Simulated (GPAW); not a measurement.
Crystal: MoS2.

```
Mo S
1.0
     3.22746    0.00000    0.00000
    -1.61373    2.79507    0.00000
     0.00000    0.00000    6.31247
Mo S
1 2
Direct
  0.00000 0.00000 0.50000
  0.66667 0.33333 0.74468
  0.33333 0.66667 0.25532
```

Measurements of this composition are mostly on another form, of space group No. 194.

* Program: GPAW 26.7.0
* Task: relaxation of cell and atoms
* Functional: RPBE
* Potentials or basis: the program's PAW data sets (release 1.2.1) made for this functional
* Cutoff: 600 eV
* Basis: pw
* k mesh: 9 × 9 × 4
* Occupations: fermi-dirac, width 0.05 eV
* Spin: no spin polarisation

At the start: pressure 3.8 GPa; volume 18.98 Å³/atom.

Task: How do energy, volume and symmetry change on relaxing?

Result: Over 12 steps the energy falls by 30.8 meV/atom and the volume is 23.75 Å³/atom (+25.1 %); space group P-3m1 (No. 164, to 0.05 Å).

Step by step:
```csv
step,energy change (eV),largest force (eV/Å),pressure (GPa),volume (Å³)
1,0.0000,0.3901,3.76,56.94
2,-0.0114,0.1903,2.40,57.31
3,-0.0192,0.1087,0.37,57.93
4,-0.0200,0.1311,0.21,58.03
5,-0.0302,0.2868,-1.04,59.34
6,-0.0445,0.3650,-1.83,61.29
7,-0.0724,0.2902,-1.81,65.56
8,-0.0889,0.0041,-0.51,69.96
9,-0.0898,0.0525,-0.22,70.73
10,-0.0904,0.0591,-0.13,70.93
11,-0.0924,0.0306,0.09,71.41
12,-0.0924,0.0062,0.03,71.26
```

Final structure:
```xyz
3
Lattice="3.2258 0.0000 0.0000 -1.6129 2.7937 0.0000 0.0000 0.0000 7.9075" Properties=species:S:1:pos:R:3 pbc="T T T"
Mo    0.0000    0.0000    3.9538
S     1.6129    0.9312    5.5342
S     0.0000    1.8624    2.3733
```

Caveat: the real-space grid changes only in steps as the cell moves; the volume moved by over 15 % at a fixed basis, so the end points are rough; this functional lacks dispersion, which binds the layers, so the pressure and a relaxed spacing across them are unreliable, and here the layers came unbound.

Timing: the RPBE cell relaxation behind this (3 atoms in its input) needed 8.1 min of wall time on one thread of Arm Neoverse V1. The host was shared with other jobs.
